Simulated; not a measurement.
A (100) slab of TiRu (Pm-3m (No. 221)), 8 planes, outer planes Ru (top) and Ti (bottom), with 8 atoms (Ti4Ru4) in a surface cell of A = 9.495 Å², as cut from the bulk:

```xyz
8
Lattice="3.0813 0.0000 0.0000 0.0000 3.0813 0.0000 0.0000 0.0000 25.7847" Properties=species:S:1:pos:R:3 pbc="T T T"
Ti    1.5407    1.5407    7.5000
Ru    0.0000    0.0000    9.0407
Ti    1.5407    1.5407   10.5813
Ru    0.0000    0.0000   12.1220
Ti    1.5407    1.5407   13.6627
Ru    0.0000    0.0000   15.2033
Ti    1.5407    1.5407   16.7440
Ru    0.0000    0.0000   18.2847
```

Theory: DFT PBE, scalar-relativistic, plane waves, PAW. Cutoff 420 eV; k points 11×11×1 on the computed 8-atom cell (Γ-centred); Gaussian smearing, width 0.10 eV; no spin polarisation. A dipole correction removes the field between periodic images along c.

Against the same 8 atoms in the bulk, the slab as cut lies 3.841 eV higher and the relaxed slab 3.444 eV higher.

Task: Work out the surface energy before and after relaxation.

Result: The slab has two faces, so γ = (E_slab − N·E_bulk)/(2A), the mean of both. As cut: 3.841/(2 × 9.495) = 0.2023 eV/Å², and 1 eV/Å² = 16.02 J/m², so γ = 3.24 J/m². Relaxed: 3.444/(2 × 9.495) = 0.1814 eV/Å² = 2.91 J/m². Relaxation recovers 10 % of the cost of cutting.

Task: What is the ideal work of this cut, per area?

Result: Griffith's ideal work is 2γ: 6.48 J/m² if the new faces stay rigid, 5.81 J/m² if they relax. One thickness was run, 8 planes, so γ can still shift with it.

Wall times, where recorded: PBE cell relaxation (2 atoms), 22 s on one thread of Intel Xeon Platinum 8259CL (Skylake/Cascade Lake); PBE single point (2 runs, 2 to 8 atoms), 1.9 to 66 s each on one thread (processor not recorded); PBE relaxation (8 atoms), 7.2 min on one thread (processor not recorded). Each time covers all that its run computed. Some hosts were shared, so the times are rough. The program was a development build.
